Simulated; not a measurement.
# SiO2: rattled cells, part 2 of 2

Aim: for SiO2, compute energies and forces of randomly disturbed cells.

DFT PBE, scalar-relativistic, plane waves, PAW. The steps go on from the part before.

### 9 Variant: symmetry.detect false, scf.algorithm direct_min

input.yaml reads:

```yaml
crystal:
  lattice:
    - [-2.5880331428, 2.3828417832, 3.6427930548]
    - [2.5087615123, -2.4351779106, 3.6244434478]
    - [2.5957598497, 2.4429046175, -3.6784466444]
  atoms:
    - { symbol: Si, position: [0.0131718437, 0.0111555768, 0.0079011131] }
    - { symbol: Si, position: [0.7504979457, 0.26058406, 0.4956524091] }
    - { symbol: O, position: [0.9633013668, 0.6259423715, 0.8475279466] }
    - { symbol: O, position: [0.3748332184, 0.2117880511, 0.3407245816] }
    - { symbol: O, position: [0.7687288798, 0.1127012263, 0.1488611235] }
    - { symbol: O, position: [0.8794667454, 0.0278287143, 0.6593328261] }
  symmetry: { detect: false }
basis:
  ecutwfc: 420
kpoints:
  mp_grid: { grid: [6, 6, 6] }
hamiltonian:
  xc: pbe
scf:
  occupations: { method: gaussian, width: 0.05 }
  algorithm: direct_min
output:
  forces: true
  eigenvalues: true
  stress: true
```

Started as:

```console
> dft run input.yaml --threads 1 --pin off --max-ram 2560MiB --backend cpu --events-out ev --progress --plain --runs-dir out
```

What it wrote:

```text
Warning: RAYON_NUM_THREADS=1 ignored (pool sized by the plan → 1); use --threads N
Engine: dft, aarch64-unknown-linux-gnu
Pseudopotentials: kind: paw
Pseudopotential: Si, paw, valence charge 4, recommended cutoff 420 eV (normal), Si.paw
Pseudopotential: O, paw, valence charge 6, recommended cutoff 420 eV (normal), O.paw
Functional definition: PBE
  parameter kappa = 0.804
  parameter beta = 0.06672455060314922
  exchange = pbe_x(kappa = kappa, mu = beta*pi^2/3)
  correlation = pbe_c(beta = beta)
Crystal: 6 atoms, lattice volume = 89.492 Å³
Basis set: ecut = 420 eV, 1761 PW (Γ), exchange–correlation on 72×72×72 points (8 copies of the dense FFT grid, shifted against one another)
Bands: 22, of which v1, the nominal top of the filled ones, is band 16 counted from 1 (15 counted from 0)
Symmetry: 1 space group operations
k-points: 112 of 216 (time reversal used)
Non-local potential: Si, projectors of the file, l = 0: 2, l = 1: 2, l = 2: 2
Non-local potential: O, projectors of the file, l = 0: 2, l = 1: 2, l = 2: 1
PAW form: soft (Blöchl's): semilocal exchange-correlation on the pseudo side does not see the compensation charge
PAW one-centre angular grid: Si, 110 points (default); XC on 64 Gauss nodes
PAW one-centre angular grid: O, 110 points (default); XC on 64 Gauss nodes
Initial density: superposition of atomic densities (neutral atoms: chi_scale 0, normalization atom), corrected by the library's trained network
Initial wavefunctions: pseudopotential atomic-orbital guess
Functional: x = pbe(κ = 0.804, μ = 0.2195149727645171), c = pbe(β = 0.06672455060314922)
SCF iter   1: F=—  HF=-3547.637620 eV  |F-HF|=—  |Δ(HF+E_count)|=         —  Δρ=1.23e-3  dr2=4.85e-4  ethr=1.77e-3  ⟨swp⟩=10.9  Hψ=14239  notcnv=0
preconditioner: auto → none  [insulator: Δε(μ)=5.778 eV  Ē_g=16.700 eV  σ=0.050 eV  W_gap=1.00  n_scr=14 (ndim 8)  ℏωp=22.2 eV  f_vac=0.253  D(μ)=0.00/eV (n_scr^D=0)  ε∞_Penn≈2.8]
SCF iter   2: F=—  HF=-3547.640115 eV  |F-HF|=—  |Δ(HF+E_count)|=   2.50e-3  Δρ=6.87e-4  dr2=2.65e-4  ethr=1.52e-6  ⟨swp⟩=4.0  Hψ=8160  notcnv=0
SCF iter   3: F=—  HF=-3547.640046 eV  |F-HF|=—  |Δ(HF+E_count)|=   6.92e-5  Δρ=2.85e-4  dr2=4.74e-5  ethr=8.29e-7  ⟨swp⟩=3.0  Hψ=5690  notcnv=0
iter 4 solved again at ethr=1.06e-9 eV; its pass at ethr=1.48e-7 eV (dr2=3.40e-7 eV) is discarded
SCF iter   4: F=—  HF=-3547.640030 eV  |F-HF|=—  |Δ(HF+E_count)|=   1.59e-5  Δρ=2.45e-5  dr2=4.28e-7  ethr=1.06e-9  ⟨swp⟩=3.5  Hψ=9971  notcnv=0
SCF iter   5: F=-3547.640030 eV  HF=-3547.640030 eV  |F-HF|=9.19e-9  |Δ(HF+E_count)|=   1.36e-7  Δρ=4.13e-6  dr2=1.08e-8  ethr=1.06e-9  ⟨swp⟩=3.0  Hψ=4514  notcnv=0
SCF 1 converged in 5 iterations: F = -3547.640030 eV  dr2 = 1.08e-8
  Residual-converged pass: ⟨swp⟩=3.8  Hψ=6253  notcnv=0  max |occ|·‖R‖ = 6.7e-6 eV (tolerance 6.7e-6 eV)  dr2=1.50e-8  dr2_onsite=8.73e-10  max |Δocc| = 0.0e0
SCF converged after 5 iterations
Stability not checked: this state was not tested for a lower state beside it, because a direct minimisation reached the state, and no test of it is asked (direct_minimisation; see scf.lower_state_search)
Free energy (F): -3547.640030 eV
Harris-Foulkes:  -3547.640030 eV  (|F-HF|=9.19e-9)
Internal energy: -3547.640030 eV  (E = F + TS)
E sigma→0 (E₀):  -3547.640030 eV
Fermi energy:    3.797180 eV
--- Per-component energies (eV) ---
  E_band       = -188.732839
  E_kinetic    = 807.816108
  E_local      = -2362.090233  (includes V_loc(G=0)·N_el)
  E_nonlocal   = 241.688798
  E_hartree    = 876.322168
  E_xc         = -409.153218
  E_vxc        = -474.929422  (∫ρ·V_xc dr)
  E_paw        = -1663.125792  (= ΣΔE_a)
  E_vpaw       = -153.871148  (= ΣTr[D̂ρ^β])
  E_aug_tail   = 0.010382  (compensation charges beyond the density's cutoff)
  E_ewald      = -1039.108244
  E_smearing   = -0.000000  (= −TS)
  E_closure    = 0.000000  (closes the sum)
  Σ components = -3547.640030   (vs F -3547.640030, Δ=0.00e0)
--- Forces (eV/Å), atoms counted from 1 ---
  atom   1  Si    -0.38260868    -3.14355284    -4.88850499
  atom   2  Si    -1.45081204     2.32238201    -0.31654770
  atom   3  O      0.85651138     0.38904207     0.93412981
  atom   4  O      1.92943906     2.19121301     1.46918255
  atom   5  O     -0.91904905     0.16532736     1.35772175
  atom   6  O     -0.03349289    -1.92447003     1.44402381
  max |Σ_I F_I| component: 5.84e-5 eV/Å
--- Stress (GPa, compression-positive) ---
        0.178149       5.264259       3.144553
        5.264247      15.866821       7.455065
        3.144543       7.455066       7.190868
  P = ⅓ Tr σ = 7.7453 GPa (77.453 kbar)
--- Band table (eV; the first three rows and the last of 112) ---
  k-point 0: bands = ["-18.6260", "-16.7019", "-16.1194", "-15.9779", "-8.4705", "-4.8822", "-4.6260", "-4.3833", "-1.8388", "-1.4913", "-0.9146", "-0.6927", "-0.5672", "0.1996", "0.8113", "0.9092", "6.6852", "9.7117", "11.2167", "11.4155", "11.7399", "12.7698"]
  k-point 1: bands = ["-18.5257", "-16.8024", "-16.1440", "-16.0430", "-8.1899", "-5.0487", "-4.5774", "-4.2023", "-1.9373", "-1.4522", "-1.1706", "-0.7684", "-0.5961", "0.2163", "0.7477", "0.8258", "7.2424", "9.9738", "10.8210", "11.1544", "12.2099", "12.4951"]
  k-point 2: bands = ["-18.2596", "-17.1001", "-16.2238", "-16.1028", "-7.4683", "-5.6027", "-4.3338", "-3.8844", "-2.1213", "-1.7336", "-1.3633", "-0.9678", "-0.4781", "0.1680", "0.5433", "0.7049", "8.5537", "10.2760", "10.7180", "11.1151", "12.1726", "12.2613"]
  k-point 111: bands = ["-18.0971", "-17.1875", "-16.4132", "-16.1008", "-6.6194", "-5.9816", "-4.2548", "-3.8597", "-2.0827", "-1.7941", "-1.4367", "-1.0487", "-0.6841", "-0.3977", "0.3900", "0.6084", "9.4650", "9.9130", "11.1084", "11.2104", "12.4434", "12.5238"]
```

Run time: 40 s. Hardware: 1 thread of Arm Neoverse V2, shared host; peak memory 0.58 GiB.

| run | ending | energy change | pressure (GPa) | gap (eV) | force (eV/Å) | cycles | time |
| --- | --- | --- | --- | --- | --- | --- | --- |
| step 8 | converged | 0 | 7.7 | 5.78 | 5.82 | 6 | 24 s |
| variant | converged | 0.0 meV/atom | 7.7 | 5.78 | 5.82 | 5 | 40 s |

With the changed use of symmetry and solver the energy agrees within 0.5 meV/atom.

### 10 The scan collected

The scan, with free energies counted from the undisturbed cell:

| rms move (Å) | ΔE (meV/atom) | largest force (eV/Å) | shortest distance (Å) | pressure (GPa) | gap on the mesh (eV) |
| --- | --- | --- | --- | --- | --- |
| 0.000 | 0.0 | 0.00 | 1.63 | 0.0 | 5.73 |
| 0.055 | 94.9 | 5.82 | 1.50 | 7.7 | 5.78 |
| 0.241 | 2348.5 | 56.96 | 1.18 | 64.4 | 3.83 |
| 0.262 | 1204.0 | 29.29 | 1.30 | 38.2 | 4.91 |
| 0.366 | 2113.0 | 44.49 | 1.23 | 36.9 | 2.27 |

### 11 Outcome

The summary covers parts 1 to 2.

| quantity | value |
| --- | --- |
| costliest cell | 2348.5 meV/atom at an rms move of 0.241 Å |
| step 6, run with xc r2scan, n_extra_bands 8, ecutwfc left out (against step 5) | converged; the pressure goes from 38.2 to 34.5 GPa; the gap on the mesh goes from 4.91 to 5.52 eV |
| step 9, run with symmetry.detect false, scf.algorithm direct_min (against step 8) | 0.0 meV/atom |

The cost runs from 94.9 to 2348.5 meV/atom. Energy over the square of the rms move lies between 15.8 and 40.5 eV/Å² per atom; a harmonic solid under isotropic random moves would keep it roughly constant, while strain and close contacts change it. The gap on the mesh stays between 2.27 and 5.78 eV. Where forces pass 15 eV/Å atoms stand far too close, the PAW spheres overlap strongly and those numbers are rough.
